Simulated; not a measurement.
Runs of the program on BaGaGeH. It takes space group P3m1 (No. 156, trigonal). The conventional cell has a = 4.334 Å, b = 4.334 Å, c = 5.189 Å, α = 90.00°, β = 90.00°, γ = 120.00°. Ba (site symmetry 3m) is surrounded by 3 H at 2.59 Å. Around Ge (site symmetry 3m) lie 3 Ga at 2.56 Å. Ga (site symmetry 3m) is surrounded by 1 H at 1.71 Å. Around H (site symmetry 3m) lie 1 Ga at 1.71 Å.

```csv
screening (1/Å),gap on the mesh (eV),pressure (GPa),largest force (eV/Å)
0.3,(b),(a),0.09
0.15,1.24,(c),0.08
0.1,1.37,0.1,0.08
0.2,1.13,0.3,0.08
```

Alike in all rows: task single point; level HSE06 form with a typed share of exact exchange; potentials or basis built-in PAW; no spin polarisation; cell as given; k mesh 4 × 4 × 3; cutoff (eV) 420; smearing fermi-dirac 0.05 eV.

**Question.** Estimate the missing entries.

**Answer.** (a) 0.5; (b) 1.00; (c) 0.2.

Caveats: odd divisions of the mesh miss points on the zone boundary, where band edges often lie, so the gap on the mesh can be too wide; spin-orbit coupling is left out, which moves the levels of the heavy elements; the PAW data sets come from PBE, with cores solved anew for the run's functional, which leaves a small shift of forces and pressure; the thresholds are loose for stress.

A k mesh can miss the band edges, and the runs leave out spin-orbit coupling on Ba, Ga, Ge.

Cost: 4 timed runs behind this (inputs of 4 atoms) took 21 to 22 s of wall time each, on 2 threads of Intel Xeon Platinum 8559C (Emerald Rapids). Launch command: `dft run input.yaml --threads 2 --pin off --max-ram 5632MiB --backend cpu --events-out ev --progress --plain --runs-dir out`. The hosts were shared, so the times are rough. The program was a development build.
